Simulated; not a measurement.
Input and command of a plane-wave DFT calculation:

```yaml
crystal:
  lattice:
    - [3.0358717233, 0.0, 0.0]
    - [-1.5179358617, 2.629142035, 0.0]
    - [1.5179358617, 0.8763806783, 2.6683786]
  atoms:
    - { symbol: Ta, position: [0.0, 0.0, 0.0] }
    - { symbol: C, position: [0.0, 0.5, 0.5] }
basis:
  ecutwfc: 420
kpoints:
  mp_grid: { grid: [12, 12, 13] }
hamiltonian:
  xc: pbesol
scf:
  occupations: { method: gaussian, width: 0.1 }
output:
  forces: true
  stress: true
  eigenvalues: true
relax:
  adjacent_minimum: "off"
  f_tol: 0.01
  max_steps: 50
  cell: { fix: [a, b, gamma], stress_tol: 0.1 }
```

```bash
dft run input.yaml --threads 2 --pin off --max-ram 5120MiB --backend cpu --events-out ev --progress --plain --runs-dir out
```

Processor: Intel(R) Xeon(R) Platinum 8259CL CPU @ 2.50GHz (Skylake/Cascade Lake), 2 threads, on a host shared with other jobs.

Task: How long does it run, and how much memory does it take?

Result: About 34 s on 2 threads of Intel(R) Xeon(R) Platinum 8259CL CPU @ 2.50GHz (Skylake/Cascade Lake), with other jobs on the host, peak memory 0.53 GiB. It solves 13 bands at 511 k points (the mesh reduced by symmetry) with about 411 plane waves (on the last cell), in 32 SCF iterations over 5 ionic steps.
